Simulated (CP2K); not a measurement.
# Fe (Im-3m) in CP2K: reference runs, part 2 of 3

CP2K 2026.2.

### 3 Single point, PBE, collinear spin, ferromagnetic start (cell strained at random at fixed volume)

fe_scf.inp

```
&GLOBAL
  PROJECT fe_scf
  RUN_TYPE ENERGY_FORCE
  PRINT_LEVEL LOW
&END GLOBAL
&FORCE_EVAL
  METHOD QS
  STRESS_TENSOR ANALYTICAL
  &DFT
    BASIS_SET_FILE_NAME BASIS_MOLOPT_UZH
    POTENTIAL_FILE_NAME POTENTIAL_UZH
    UKS T
    MULTIPLICITY 5
    &MGRID
      CUTOFF 500
      REL_CUTOFF 60
      NGRIDS 4
    &END MGRID
    &QS
      METHOD GPW
      EPS_DEFAULT 1.0E-10
    &END QS
    &KPOINTS
      SCHEME MONKHORST-PACK 13 13 13
      GAMMA_CENTERED T
      SYMMETRY T
      SYMMETRY_BACKEND SPGLIB
    &END KPOINTS
    &SCF
      SCF_GUESS ATOMIC
      EPS_SCF 1.0E-6
      MAX_SCF 150
      ADDED_MOS 11 15
      CHOLESKY OFF
      EPS_EIGVAL 1.0E-7
      &DIAGONALIZATION ON
        ALGORITHM STANDARD
      &END DIAGONALIZATION
      &MIXING ON
        METHOD PULAY_MIXING
        ALPHA 0.4
        BETA 1.5
        NBUFFER 6
      &END MIXING
      &SMEAR ON
        METHOD FERMI_DIRAC
        ELECTRONIC_TEMPERATURE [K] 580.226
      &END SMEAR
    &END SCF
    &XC
      &XC_FUNCTIONAL PBE
      &END XC_FUNCTIONAL
    &END XC
    &PRINT
      &KPOINTS ON
      &END KPOINTS
      &MULLIKEN ON
      &END MULLIKEN
      &MO ON
        ENERGIES T
        OCCUPATION_NUMBERS T
        &EACH
          QS_SCF 0
        &END EACH
        ADD_LAST NUMERIC
      &END MO
      &LOWDIN ON
      &END LOWDIN
      &HIRSHFELD ON
        SHAPE_FUNCTION DENSITY
      &END HIRSHFELD
    &END PRINT
  &END DFT
  &SUBSYS
    &CELL
      A 2.5260019661 0.0000000000 0.0000000000
      B -0.8404732325 2.3608220433 0.0000000000
      C -0.8967550273 -1.1550910458 2.0154035362
      PERIODIC XYZ
    &END CELL
    &COORD
      Fe  -0.0132898460 0.0005618813 -0.0295962009
    &END COORD
    &KIND Fe
      BASIS_SET TZVP-MOLOPT-PBE-GTH-q16
      POTENTIAL GTH-PBE-q16
      MAGNETIZATION 3.0
    &END KIND
    &PRINT
      &ATOMIC_COORDINATES ON
      &END ATOMIC_COORDINATES
      &CELL ON
      &END CELL
    &END PRINT
  &END SUBSYS
  &PRINT
    &FORCES ON
    &END FORCES
    &STRESS_TENSOR ON
    &END STRESS_TENSOR
  &END PRINT
&END FORCE_EVAL
```

Potentials or basis: POTENTIAL_UZH Fe GTH-PBE-q16; TZVP-MOLOPT-PBE-GTH basis.

Command:

```console
> OMP_NUM_THREADS=2 cp2k.psmp -i fe_scf.inp -o fe_scf.out
```

fe_scf.out:

```text

 CP2K| version string:                                       CP2K version 2026.2
 CP2K| Input file name                                                fe_scf.inp

 GLOBAL| Force Environment number                                              1
 GLOBAL| Basis set file name                                    BASIS_MOLOPT_UZH
 GLOBAL| Potential file name                                       POTENTIAL_UZH
 GLOBAL| MM Potential file name                                     MM_POTENTIAL
 GLOBAL| Coordinate file name                                      __STD_INPUT__
 GLOBAL| Method name                                                        CP2K
 GLOBAL| Project name                                                     fe_scf
 GLOBAL| Run type                                                   ENERGY_FORCE
 GLOBAL| FFT library                                                       FFTW3
[... 5 lines left out ...]
 GLOBAL| Global print level                                                  LOW
 GLOBAL| Total number of message passing processes                             1
 GLOBAL| Number of threads for this process                                    2
 GLOBAL| CPU model name                                                  UNKNOWN

 CELL| Volume [angstrom^3]:                                            12.018740
 CELL| Vector a [angstrom]:       2.526     0.000     0.000   |a| =     2.526002
 CELL| Vector b [angstrom]:      -0.840     2.361     0.000   |b| =     2.505968
 CELL| Vector c [angstrom]:      -0.897    -1.155     2.015   |c| =     2.490031
 CELL| Angle (b,c), alpha [degree]:                                   108.435179
 CELL| Angle (a,c), beta  [degree]:                                   111.108674
 CELL| Angle (a,b), gamma [degree]:                                   109.596173
 CELL| Numerically orthorhombic:                                              NO
 CELL| Periodicity                                                           XYZ

 CELL_REF| Volume [angstrom^3]:                                        12.018740
 CELL_REF| Vector a [angstrom     2.526     0.000     0.000   |a| =     2.526002
 CELL_REF| Vector b [angstrom    -0.840     2.361     0.000   |b| =     2.505968
 CELL_REF| Vector c [angstrom    -0.897    -1.155     2.015   |c| =     2.490031
 CELL_REF| Angle (b,c), alpha [degree]:                               108.435179
 CELL_REF| Angle (a,c), beta  [degree]:                               111.108674
 CELL_REF| Angle (a,b), gamma [degree]:                               109.596173
 CELL_REF| Numerically orthorhombic:                                          NO
 CELL_REF| Periodicity                                                       XYZ
[... 9 lines left out ...]
 TOTAL NUMBERS AND MAXIMUM NUMBERS

  Total number of            - Atomic kinds:                                   1
                             - Atoms:                                          1
                             - Shell sets:                                     1
                             - Shells:                                        11
                             - Primitive Cartesian functions:                  6
                             - Cartesian basis functions:                     41
                             - Spherical basis functions:                     35

  Maximum angular momentum of- Orbital basis functions:                        3
                             - Local part of the GTH pseudopotential:          2
                             - Non-local part of the GTH pseudopotential:      3

 MODULE QUICKSTEP: ATOMIC COORDINATES IN ANGSTROM

   Atom Kind Element         X             Y             Z       Z(eff)     Mass
      1    1 Fe   26     -0.013290      0.000562     -0.029596  16.0000  55.8450

 SCF PARAMETERS         Density guess:                                    ATOMIC
                        --------------------------------------------------------
                        max_scf:                                             150
                        max_scf_history:                                       0
                        max_diis:                                              4
[... 122 lines left out ...]
  Exchange-correlation energy:                                -13.28027872591419
  Electronic entropic energy:                                  -0.00035085293318
  Fermi energy:                                                 0.46475649029236

  Total energy:                                              -123.59152757151952
  Total energy (extrapolated to T->0):                       -123.59135214505294

 MO| ALPHA EIGENVALUES AND OCCUPATION NUMBERS FOR K POINT 1
 MO|
 MO|  Index      Eigenvalue [a.u.]        Eigenvalue [eV]             Occupation
 MO|      1              -2.771660             -75.420703               1.000000
 MO|      2              -1.529652             -41.623939               1.000000
 MO|      3              -1.529435             -41.618031               1.000000
 MO|      4              -1.528331             -41.587994               1.000000
 MO|      5               0.299492               8.149582               1.000000
 MO|      6               0.301288               8.198462               1.000000
[... 40 lines left out ...]
 MO|     20               2.572798              70.009382               0.000000
 MO|     21               2.620186              71.298878               0.000000
 MO| Sum:                                                               6.000000
 MO| E(Fermi):            0.464756 a.u.         12.646667 eV
 MO| Band gap:            0.159699 a.u.          4.345618 eV

 MO| ALPHA EIGENVALUES AND OCCUPATION NUMBERS FOR K POINT 2
 MO|
 MO|  Index      Eigenvalue [a.u.]        Eigenvalue [eV]             Occupation
 MO|      1              -2.771947             -75.428506               1.000000
 MO|      2              -1.530204             -41.638979               1.000000
 MO|      3              -1.528853             -41.602197               1.000000
 MO|      4              -1.526684             -41.543176               1.000000
 MO|      5               0.309216               8.414195               1.000000
 MO|      6               0.311608               8.479297               1.000000
[... 40 lines left out ...]
 MO|     20               2.616472              71.197830               0.000000
 MO|     21               2.703760              73.573048               0.000000
 MO| Sum:                                                               6.000000
 MO| E(Fermi):            0.464756 a.u.         12.646667 eV
 MO| Band gap:            0.115981 a.u.          3.156015 eV

 MO| ALPHA EIGENVALUES AND OCCUPATION NUMBERS FOR K POINT 3
 MO|
 MO|  Index      Eigenvalue [a.u.]        Eigenvalue [eV]             Occupation
 MO|      1              -2.772348             -75.439432               1.000000
 MO|      2              -1.531002             -41.660696               1.000000
 MO|      3              -1.527721             -41.571414               1.000000
 MO|      4              -1.524652             -41.487899               1.000000
 MO|      5               0.318642               8.670685               1.000000
 MO|      6               0.328696               8.944279               1.000000
[... 256 lines left out ...]
 MO|     20               2.563300              69.750951               0.000000
 MO|     21               2.643118              71.922911               0.000000
 MO| Sum:                                                               6.044441
 MO| E(Fermi):            0.464756 a.u.         12.646667 eV

 [... the levels of further k-points ...]

  Integrated spin density:                                          2.4891604780
  Integrated absolute spin density:                                 2.6396444877

 !-----------------------------------------------------------------------------!
                     Mulliken Population Analysis

 #  Atom  Element  Kind  Atomic population (alpha,beta) Net charge  Spin moment
       1     Fe       1         9.244580     6.755420     0.000000     2.489160
 # Total charge and spin        9.244580     6.755420     0.000000     2.489160

 !-----------------------------------------------------------------------------!

 !-----------------------------------------------------------------------------!
                           Hirshfeld Charges

  #Atom  Element  Kind  Ref Charge     Population       Spin moment  Net charge
      1       Fe     1      16.000    9.245   6.755            2.489     -0.000

  Total Charge                                                           -0.000
 !-----------------------------------------------------------------------------!

 LOWDIN POPULATION ANALYSIS

 #  Atom  Element  Kind  Atomic population (alpha,beta) Net charge  Spin moment
       1     Fe       1         9.244580     6.755420     0.000000     2.489160
 # Total charge and spin        9.244580     6.755420     0.000000     2.489160

 ENERGY| Total FORCE_EVAL ( QS ) energy [hartree]           -123.591524476019373

 FORCES| Atomic forces [hartree/bohr]
 FORCES|   Atom     x               y               z               |f|
 FORCES|      1  5.32016964E-05 -6.44991015E-05  8.88729456E-05   1.22020306E-04
 FORCES| Sum     5.32016964E-05 -6.44991015E-05  8.88729456E-05
 FORCES| Total atomic force                                       1.22020306E-04

 STRESS| Analytical stress tensor [bar]
 STRESS|                        x                   y                   z
 STRESS|      x       -4.27387765641E+04   1.39510202702E+03   1.08569454202E+04
 STRESS|      y        1.39510202702E+03  -3.17014217374E+04  -2.09265228129E+03
 STRESS|      z        1.08569454202E+04  -2.09265228129E+03  -2.12255999383E+04
 STRESS| 1/3 Trace                                            -3.18885994133E+04
 STRESS| Determinant                                          -2.48563103239E+13

 STRESS| Eigenvectors and eigenvalues of the analytical stress tensor [bar]
 STRESS|                        1                   2                   3
 STRESS| Eigenvalues  -4.75430548348E+04  -3.15535512873E+04  -1.65691921178E+04
 STRESS|      x           0.912670029658      0.157009008367      0.377334848981
 STRESS|      y          -0.131492402086      0.986979226550     -0.092637759862
 STRESS|      z          -0.386966620211      0.034931041358      0.921431851627
```

What came out:

* Free energy: -3363.0964 eV
* Pressure: -3.2 GPa
* Net moment: 2.49 μB per cell
* Absolute moment: 2.64 μB per cell
* Site moments: Fe +2.49 μB

Caveat: the basis of atomic orbitals isn't converged, which shifts pressures, moduli and gaps.

### 4 Single point, PBE, collinear spin, ferromagnetic start, 12.02 Å³/atom

fe_eos.inp

```
&GLOBAL
  PROJECT fe_eos
  RUN_TYPE ENERGY_FORCE
  PRINT_LEVEL LOW
&END GLOBAL
&FORCE_EVAL
  METHOD QS
  STRESS_TENSOR ANALYTICAL
  &DFT
    BASIS_SET_FILE_NAME BASIS_MOLOPT_UZH
    POTENTIAL_FILE_NAME POTENTIAL_UZH
    UKS T
    MULTIPLICITY 5
    &MGRID
      CUTOFF 500
      REL_CUTOFF 60
      NGRIDS 5
    &END MGRID
    &QS
      METHOD GPW
      EPS_DEFAULT 1.0E-10
    &END QS
    &KPOINTS
      SCHEME MONKHORST-PACK 13 13 13
      GAMMA_CENTERED T
      SYMMETRY T
      SYMMETRY_BACKEND SPGLIB
    &END KPOINTS
    &SCF
      SCF_GUESS ATOMIC
      EPS_SCF 1.0E-6
      MAX_SCF 150
      ADDED_MOS 11 15
      CHOLESKY OFF
      EPS_EIGVAL 1.0E-7
      &DIAGONALIZATION ON
        ALGORITHM STANDARD
      &END DIAGONALIZATION
      &MIXING ON
        METHOD PULAY_MIXING
        ALPHA 0.4
        BETA 1.5
        NBUFFER 6
      &END MIXING
      &SMEAR ON
        METHOD FERMI_DIRAC
        ELECTRONIC_TEMPERATURE 580.23
      &END SMEAR
    &END SCF
    &XC
      &XC_FUNCTIONAL PBE
      &END XC_FUNCTIONAL
    &END XC
    &PRINT
      &KPOINTS ON
      &END KPOINTS
      &MULLIKEN ON
      &END MULLIKEN
      &MO ON
        ENERGIES T
        OCCUPATION_NUMBERS T
        &EACH
          QS_SCF 0
        &END EACH
        ADD_LAST NUMERIC
      &END MO
    &END PRINT
  &END DFT
  &SUBSYS
    &CELL
      A 2.4993493153 0.0000000000 0.0000000000
      B -0.8331164384 2.3564091326 0.0000000000
      C -0.8331164384 -1.1782045663 2.0407101705
      PERIODIC XYZ
    &END CELL
    &COORD
      SCALED
      Fe  0.0000000000 0.0000000000 0.0000000000
    &END COORD
    &KIND Fe
      BASIS_SET TZVP-MOLOPT-PBE-GTH-q16
      POTENTIAL GTH-PBE-q16
      MAGNETIZATION 3.0
    &END KIND
    &PRINT
      &ATOMIC_COORDINATES ON
      &END ATOMIC_COORDINATES
      &CELL ON
      &END CELL
    &END PRINT
  &END SUBSYS
  &PRINT
    &FORCES ON
    &END FORCES
    &STRESS_TENSOR ON
    &END STRESS_TENSOR
  &END PRINT
&END FORCE_EVAL
```

Command:

```console
> OMP_NUM_THREADS=2 cp2k.psmp -i fe_eos.inp -o fe_eos.out
```

It converged, with:

```yaml
Free_energy: -3363.0987 eV
Pressure: -3.4 GPa
Net_moment: 2.49 μB per cell
Absolute_moment: 2.64 μB per cell
Site_moments: Fe +2.49 μB
```

Caveat: the basis of atomic orbitals isn't converged, which shifts pressures, moduli and gaps.

### 5 Single point, PBE, collinear spin, ferromagnetic start, 11.78 Å³/atom (volume scaled by 0.98)

fe_eos.inp, as its differences from that of step 4:

```diff
@@ -13,2 +13,3 @@
     MULTIPLICITY 5
+    WFN_RESTART_FILE_NAME previous-RESTART.kp
     &MGRID
@@ -29,3 +30,3 @@
     &SCF
-      SCF_GUESS ATOMIC
+      SCF_GUESS RESTART
       EPS_SCF 1.0E-6
@@ -70,5 +71,5 @@
     &CELL
-      A 2.4993493153 0.0000000000 0.0000000000
-      B -0.8331164384 2.3564091326 0.0000000000
-      C -0.8331164384 -1.1782045663 2.0407101705
+      A 2.4825746534 0.0000000000 0.0000000000
+      B -0.8275248844 2.3405938297 0.0000000000
+      C -0.8275248844 -1.1702969148 2.0270137164
       PERIODIC XYZ
```

Command:

```console
> OMP_NUM_THREADS=2 cp2k.psmp -i fe_eos.inp -o fe_eos.out
```

It converged, with:

```
Free energy     : -3363.1031 eV
Pressure        : -2.2 GPa
Net moment      : 2.37 μB per cell
Absolute moment : 2.51 μB per cell
Site moments    : Fe +2.37 μB
```

Caveat: the basis of atomic orbitals isn't converged, which shifts pressures, moduli and gaps.

### 6 Single point, PBE, collinear spin, ferromagnetic start, 12.26 Å³/atom (volume scaled by 1.02)

fe_eos.inp, as its differences from that of step 5:

```diff
@@ -71,5 +71,5 @@
     &CELL
-      A 2.4825746534 0.0000000000 0.0000000000
-      B -0.8275248844 2.3405938297 0.0000000000
-      C -0.8275248844 -1.1702969148 2.0270137164
+      A 2.5159017799 0.0000000000 0.0000000000
+      B -0.8386339266 2.3720149459 0.0000000000
+      C -0.8386339266 -1.1860074729 2.0542252013
       PERIODIC XYZ
```

Potentials or basis: POTENTIAL_UZH Fe GTH-PBE-q16; TZVP-MOLOPT-PBE-GTH basis.

Command:

```console
> OMP_NUM_THREADS=2 cp2k.psmp -i fe_eos.inp -o fe_eos.out
```

The run converged. Its results:

```yaml
Free_energy: -3363.0928 eV
Pressure: -4.7 GPa
Net_moment: 2.58 μB per cell
Absolute_moment: 2.74 μB per cell
Site_moments: Fe +2.58 μB
```

Caveat: the basis of atomic orbitals isn't converged, which shifts pressures, moduli and gaps.

(Continued in part 3 of 3.)
